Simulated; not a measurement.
# All-electron card of Ag3Sb

```
CELL_PARAMETERS angstrom
3.25936 0.00000 0.00000
0.00000 4.81374 0.00000
0.00000 0.00000 5.16770
ATOMIC_POSITIONS crystal
Ag 0.50000 0.50000 0.83089
Ag 0.00000 0.50000 0.34909
Ag 0.50000 0.00000 0.49730
Sb 0.00000 0.00000 0.00272
```

Atom numbers follow the list: Ag1, Ag2, Ag3, Sb4.

The conventional cell has a = 3.259 Å, b = 4.814 Å, c = 5.168 Å, α = 90.00°, β = 90.00°, γ = 90.00°. Around Ag (atom 1) lie 8 Ag at 2.96 to 3.26 Å and 4 Sb at 3.04 Å. Ag (atom 2) is surrounded by 10 Ag at 2.98 to 3.26 Å and 2 Sb at 3.00 Å. Around Ag (atom 3) lie 8 Ag at 2.96 to 3.26 Å and 4 Sb at 3.03 to 3.08 Å. Sb (atom 4) is surrounded by 10 Ag at 3.00 to 3.08 Å and 2 Sb at 3.26 Å.

The cell is the one relaxed in the Materials Project (mp-2273), not relaxed further here; entries there can be hypothetical.

No spin–orbit coupling, which matters for the heavy atoms here.

All numbers are computed: DFT, LDA, all-electron LAPW, scalar-relativistic; DFT, LDA, PAW with the program's default frozen-core files, scalar-relativistic.

For LAPW: a Γ-centred 13×9×8 k mesh, Fermi–Dirac smearing of 0.03 eV, basis error target 1 meV/atom, no spin polarisation. PAW takes a cutoff of 420 eV at this cell (files made with PBE, cores remade for this functional). The runs share mesh, smearing and spin set-up. Values come from LAPW unless marked.

```
Band gap                                                                                                               : none: bands cross the Fermi level, a metal
Stress xx, yy, zz (compression positive)                                                                               : -7.80, -9.47, -9.21 GPa
Largest force                                                                                                          : 0.00273 Ha/bohr on Ag1
Löwdin charges (with 0.41 e of the cell spilling out of the atomic basis, so their sizes and signs hang on that basis) : Ag1 0.32, Ag2 0.22, Ag3 0.33, Sb4 -0.46 e
Pressure at this cell                                                                                                  : -88.3 kbar
Volume per atom                                                                                                        : 20.27 Å³
```

Q: Bader charges (from the PAW run): what does the calculation give?

A: Ag1 -0.07, Ag2 -0.06, Ag3 -0.07, Sb4 +0.19 e.

Q: Density of states at the Fermi level (0.2 eV bin): what does the calculation give?

A: 1.15 states/eV per cell.

Run times: of two timed runs behind this (inputs of 4 atoms), the shorter took 2.1 min of wall time and the longer 7.5 min, on one thread of Arm Neoverse V1. Launch command: `dft run input.yaml --threads 1 --pin off --max-ram 4096MiB --backend cpu --events-out ev --progress --plain --runs-dir out`. The hosts were shared with other jobs. The program was a development build.
